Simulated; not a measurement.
HfPd:

```
CELL_PARAMETERS angstrom
3.30558 0.00000 0.00000
0.00000 3.30558 0.00000
0.00000 0.00000 3.30558
ATOMIC_POSITIONS crystal
Hf 0.00000 0.00000 0.00000
Pd 0.50000 0.50000 0.50000
```

The cell comes from a database or a generator and needn't be the stable form of this composition.

Program: an electronic-structure code. Alike in all runs: potentials or basis built-in PAW; cell as given; cutoff (eV) 420.

Problem. Order these runs on this cell by their pressure, lowest first.
A. level revPBE; spin off; k mesh 8 × 8 × 8; smearing fermi-dirac 0.05 eV; points for each segment of the path 14
B. level BLYP; spin off; k mesh 8 × 8 × 8; smearing fermi-dirac 0.05 eV; points for each segment of the path 14
C. level LDA; spin SOC, no magnetisation; k mesh 6 × 6 × 6; smearing fermi-dirac 0.05 eV; points for each segment of the path 14
D. level PBE; spin off; k mesh 8 × 8 × 8; smearing gaussian 0.012 eV
E. level PBEsol; spin off; k mesh 8 × 8 × 8; smearing fermi-dirac 0.05 eV; points for each segment of the path 14

Solution. C (-7.8 GPa), E (-2.6 GPa), D (3.9 GPa), A (6.4 GPa), B (9.9 GPa).

Caveats: the PAW data sets come from PBE, with cores solved anew for the run's functional, which leaves a small shift of forces and pressure (some runs).

Wall times with 2 atoms in the input: PBE single point, 0.47 s; revPBE band structure, 0.92 s; BLYP band structure, 0.98 s; PBEsol band structure, 0.99 s; LDA band structure with spin-orbit coupling, 4.8 s. They ran on 2 threads of AMD EPYC 9R45 (Zen 5). The times give a sense of scale, and aren't a controlled comparison. The hosts were shared, so the times are rough. The program was a development build.
